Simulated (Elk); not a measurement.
Runs of Elk 11.2.3 (patched build) on AlP. The structure is cubic, space group F-43m (No. 216). The conventional cell has a = 5.451 Å, b = 5.451 Å, c = 5.451 Å, α = 90.00°, β = 90.00°, γ = 90.00°. P (site symmetry -43m) is surrounded by 4 Al at 2.36 Å. Around Al (site symmetry -43m) lie 4 P at 2.36 Å. 

| task | level | potentials or basis | tasks | muffin-tin radii | gmaxvr | lmaxapw | nxlo | rgkmax | gap on the mesh (eV) | V0 of scaled cells (Å³/atom) | B0 (GPa) |
| --- | --- | --- | --- | --- | --- | --- | --- | --- | --- | --- | --- |
| single point | PBEsol | APW+lo converged | [0, 33, 43, 53] | P 2.08, Al 2.08 bohr | 20 | 10 | 2 | 10 | 1.43 | - | - |
| equation of state | LDA | APW+lo converged | - | P 2.08, Al 2.08 bohr | 20 | 10 | 2 | 10 | - | (a) | 90 |
| equation of state | PBEsol | APW+lo converged | - | P 2.08, Al 2.08 bohr | 20 | 10 | 2 | 10 | - | (b) | 87 |
| band structure | LDA | APW+lo | [0, 21] | Al 2.08, P 2.08 bohr | 14 | 9 | - | 8 | 1.44 | - | - |
| band structure | PBEsol | APW+lo | [0, 21] | Al 2.08, P 2.08 bohr | 14 | 9 | - | 8 | 1.43 | - | - |
| band structure | TB-mBJ | APW+lo | [0, 21] | Al 2.08, P 2.08 bohr | 14 | 9 | - | 8 | 2.34 | - | - |

Alike in all rows: no spin polarisation; cell as given; k mesh 8 × 8 × 8; smearing fermi-dirac 0.05 eV.

Question: Fill in the values left out.

Answer: (a) 20.05; (b) 20.46.

Caveats: some core charge leaks from the spheres (some runs); this is a model potential without an energy functional, so only levels have meaning (some runs).

A k mesh can miss the band edges.

Wall time of the runs with 2 atoms in the input: PBEsol band structure, 11 s; LDA band structure, 11 s; TB-mBJ band structure, 28 s; PBEsol single point (2 runs), 46 s to 4.8 min each; LDA equation of state, 14 min. They ran on 4 threads of various Arm Neoverse and Intel Xeon processors. Launch command: `OMP_NUM_THREADS=4 elk`. The times give a sense of scale, and aren't a controlled comparison. The hosts were shared with other jobs, which can slow a run.
